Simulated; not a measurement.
Input and command of a plane-wave DFT calculation:

```yaml
crystal:
  lattice:
    - [3.445, 0.0, 0.0]
    - [-1.7225, 2.983457516, 0.0]
    - [0.0, 0.0, 5.763]
  atoms:
    - { symbol: Fe, position: [0.0, 0.0, 0.0] }
    - { symbol: Fe, position: [0.0, 0.0, 0.5] }
    - { symbol: S, position: [0.3333333333, 0.6666666667, 0.25] }
    - { symbol: S, position: [0.6666666667, 0.3333333333, 0.75] }
basis:
  ecutwfc: 420
kpoints:
  mp_grid: { grid: [15, 15, 8] }
hamiltonian:
  xc: pbe
scf:
  occupations: { method: gaussian, width: 0.1 }
output:
  forces: true
  stress: true
  eigenvalues: true
  populations: true
```

```bash
dft run input.yaml --threads 1 --pin off --max-ram 2560MiB --backend cpu --events-out ev --progress --plain --runs-dir out
```

Processor: Arm Neoverse V2, 1 thread, on a host shared with other jobs.

How long does it run, and how much memory does it take?

About 10 s on 1 thread of Arm Neoverse V2 (shared host), peak memory 0.43 GiB. It solves 27 bands at 135 k points (the mesh reduced by the symmetry that the task leaves, which can be less than the crystal's) with about 1135 plane waves, in 7 SCF iterations.
